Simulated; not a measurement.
Predict the output of the script below (Python API).

`plan_cdasp.py`:
```python
import warnings

import dft as az


def main() -> None:
    warnings.simplefilter("ignore", az.DeckWarning)

    lattice = az.Lattice.of(
        [-2.32098, 3.9323, 4.06146],
        [2.32098, -3.9323, 4.06146],
        [2.32098, 3.9323, -4.06146],
    )
    sites = [
        ("Cd", [0.25, 0.38941, 0.13941]),
        ("Cd", [0.75, 0.11059, 0.36059]),
        ("P", [0.5737, 0.8237, 0.75]),
        ("P", [0.9263, 0.6763, 0.25]),
        ("As", [0.93565, 0.75, 0.68565]),
        ("As", [0.56435, 0.25, 0.81435]),
    ]
    system = az.Crystal(lattice=lattice)
    for symbol, position in sites:
        system = system.atom(symbol, position)

    calc = system.calculation()
    calc = calc.kpoints(4, 4, 4).occupations("fixed")
    calc = calc.functional("LDA")
    session = calc.session()
    print("features:", ", ".join(session.active_features))
    print("SCF threshold (eV):", session.dr2_threshold)
    planned = session.plan(dry_run=True)
    told = planned.describe()
    for name in ("ecut_ev", "ecutrho_ev", "n_bands", "nominal_top_band", "n_pw_range", "fft_dense", "fft_smooth", "n_sym_ops", "cell_volume_ang3"):
        print(f"{name:18s} {told[name]}")
    for notice in planned.prep()["deck_notices"]:
        print("resolved:", notice["kind"])


if __name__ == "__main__":
    main()
```

`python plan_cdasp.py` gives:
```text
features: AnyPaw, Paw, LdaXc, StepOccupations
SCF threshold (eV): 1e-07
ecut_ev            420.0
ecutrho_ev         1680.0
n_bands            48
nominal_top_band   40
n_pw_range         [2886, 2916]
fft_dense          [45, 45, 45]
fft_smooth         [45, 45, 45]
n_sym_ops          4
cell_volume_ang3   148.27236443253938
resolved: cutoff_auto_derived
resolved: cutoff_auto_derived
resolved: fft_grid_basis_resolved
resolved: n_bands_auto_derived
resolved: mixing_algorithm_auto_resolved
resolved: check_enabled
```

The structure comes from a database and needn't be a stable phase.

Run time: the run behind this (6 atoms in its input) took 0.5 s of wall time on one thread of Intel Xeon 6975P-C (Granite Rapids). The host was shared with other jobs. The program was a development build.
